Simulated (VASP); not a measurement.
# MnRh (P4/mmm) in VASP: notebook, part 2 of 2

VASP 6.6.1. Earlier steps stand in the parts before.

## 6. Single point, PBE, collinear spin, ferromagnetic start

The input, INCAR:

```
SYSTEM = MnRh
PREC = Accurate
ENCUT = 520
EDIFF = 1E-6
ISMEAR = 1
SIGMA = 0.1
LREAL = Auto
LASPH = .TRUE.
NELM = 100
ALGO = Normal
ISIF = 2
LWAVE = .FALSE.
LCHARG = .FALSE.
ISPIN = 2
MAGMOM = 0.6 4
LORBIT = 11
LMAXMIX = 4
GGA = PE
NBANDS = 25
ADDGRID = .FALSE.
```

The input, KPOINTS:

```
regular mesh
0
G
  10 10 8
  0 0 0
```

The input, POSCAR:

```
MnRh
1.0
    2.7789296501      0.0000000000      0.0000000000
    0.0000000000      2.7789296501      0.0000000000
    0.0000000000      0.0000000000      3.5600000000
Rh Mn
1 1
Direct
    0.5000000000      0.5000000000      0.5000000000
    0.0000000000      0.0000000000      0.0000000000
```

Potentials or basis: VASP PAW PBE potentials, release 64 (Rh_pv, Mn_pv).

The run is started by

```console
$ cat potpaw_PBE.64/Rh_pv/POTCAR potpaw_PBE.64/Mn_pv/POTCAR > POTCAR
$ mpirun -np 1 vasp_std > vasp.out
```

OUTCAR:

```text
SYSTEM = MnRh
   PREC = Accurate
   ENCUT = 520
   EDIFF = 1E-6
   ISMEAR = 1
   LREAL = Auto
   LASPH = .TRUE.
   NELM = 100
   ISIF = 2
   ISPIN = 2
   LORBIT = 11
   GGA = PE

 Found    105 irreducible k-points:

 Following reciprocal coordinates:
            Coordinates               Weight
  0.000000  0.000000  0.000000      1.000000
  0.100000  0.000000  0.000000      4.000000
  0.200000  0.000000  0.000000      4.000000
  0.300000  0.000000  0.000000      4.000000
  0.400000  0.000000  0.000000      4.000000
  0.500000  0.000000  0.000000      2.000000
   k-points           NKPTS =    105   k-points in BZ     NKDIM =    105   number of bands    NBANDS=     25
[... 430 lines left out ...]
  energy-cutoff  :      520.00
  volume of cell :       27.49
      direct lattice vectors                 reciprocal lattice vectors
     2.778929650  0.000000000  0.000000000     0.359850779  0.000000000  0.000000000
     0.000000000  2.778929650  0.000000000     0.000000000  0.359850779  0.000000000
     0.000000000  0.000000000  3.560000000     0.000000000  0.000000000  0.280898876

 POSITION                                       TOTAL-FORCE (eV/Angst)
 -----------------------------------------------------------------------------------
      1.38946      1.38946      1.78000         0.000000      0.000000      0.000000
      0.00000      0.00000      0.00000         0.000000      0.000000      0.000000
 -----------------------------------------------------------------------------------
    total drift:                                0.000000      0.000000     -0.000000

  FREE ENERGIE OF THE ION-ELECTRON SYSTEM (eV)
  ---------------------------------------------------
  free  energy   TOTEN  =       -16.3960309754 eV

  energy  without entropy=      -16.3974993359  energy(sigma->0) =      -16.39652043

 total charge

# of ion       s       p       d       tot
------------------------------------------
    1        0.418   6.281   7.129  13.828
    2        0.348   6.286   4.955  11.588
--------------------------------------------------
tot          0.765  12.567  12.084  25.416

 magnetization (x)

# of ion       s       p       d       tot
------------------------------------------
    1       -0.029  -0.021   0.083   0.033
    2        0.013   0.020   3.184   3.217
--------------------------------------------------
tot         -0.015  -0.002   3.267   3.250
```

OSZICAR:

```text
N       E                     dE             d eps       ncg     rms          rms(c)
DAV:   1     0.294772796959E+03    0.29477E+03   -0.15924E+04 10724   0.137E+03
DAV:   2    -0.811126498256E+01   -0.30288E+03   -0.28890E+03 10816   0.410E+02
DAV:   3    -0.181263713236E+02   -0.10015E+02   -0.98952E+01 11539   0.841E+01
DAV:   4    -0.182181540832E+02   -0.91783E-01   -0.91758E-01 11716   0.794E+00
DAV:   5    -0.182196594696E+02   -0.15054E-02   -0.15053E-02 12088   0.105E+00    0.174E+01
DAV:   6    -0.259292485339E+02   -0.77096E+01   -0.58327E+01 10970   0.569E+01    0.403E+01
DAV:   7    -0.163609785653E+02    0.95683E+01   -0.60111E+01 11553   0.472E+01    0.650E+00
DAV:   8    -0.162594285211E+02    0.10155E+00   -0.10770E+00 11088   0.787E+00    0.283E+00
DAV:   9    -0.163471414176E+02   -0.87713E-01   -0.10571E-01 11795   0.243E+00    0.268E+00
DAV:  10    -0.163958106351E+02   -0.48669E-01   -0.55122E-02 11983   0.238E+00    0.159E+00
DAV:  11    -0.163886331737E+02    0.71775E-02   -0.25825E-02 11702   0.146E+00    0.955E-01
DAV:  12    -0.163955603092E+02   -0.69271E-02   -0.95384E-03 12197   0.119E+00    0.274E-01
DAV:  13    -0.163960328030E+02   -0.47249E-03   -0.15767E-03 11644   0.386E-01    0.105E-01
DAV:  14    -0.163960293638E+02    0.34392E-05   -0.10292E-04 12489   0.936E-02    0.419E-02
DAV:  15    -0.163960276254E+02    0.17384E-05   -0.33769E-05 11948   0.572E-02    0.205E-02
DAV:  16    -0.163960305961E+02   -0.29707E-05   -0.65352E-06 11030   0.298E-02    0.593E-03
DAV:  17    -0.163960309754E+02   -0.37925E-06   -0.65884E-07  6607   0.835E-03
   1 F= -.16396031E+02 E0= -.16396520E+02  d E =0.146836E-02  mag=     3.3340
```

stdout:

```text
POSCAR found type information on POSCAR RhMn
 POSCAR found :  2 types and       2 ions
 scaLAPACK will be used
 -----------------------------------------------------------------------------
|                                                                             |
|                                                                             |
|     You have a (more or less) 'small supercell' and for smaller cells       |
|     it is recommended to use the reciprocal-space projection scheme!        |
|     The real-space optimization is not efficient for small cells and it     |
|     is also less accurate ...                                               |
|     Therefore, set LREAL=.FALSE. in the INCAR file.                         |
|                                                                             |
 -----------------------------------------------------------------------------

 LDA part: xc-table for (Slater+PW92), standard interpolation
 POSCAR, INCAR and KPOINTS ok, starting setup
 FFT: planning ... GRIDC
 FFT: planning ... GRID_SOFT
 FFT: planning ... GRID
 WAVECAR not read
 entering main loop
```

These settings aren't checked as converged: the numbers below hold their error.

What came out:

```
Free energy                                           : -16.3960 eV
Pressure                                              : 0.1 GPa
Band gap on the k mesh                                : none (metal or under the smearing width)
Net moment                                            : 3.33 μB per cell
Site moments                                          : Rh +0.03; Mn +3.22 μB
Valence electrons inside the program's atomic spheres : Rh 13.83; Mn 11.59
```
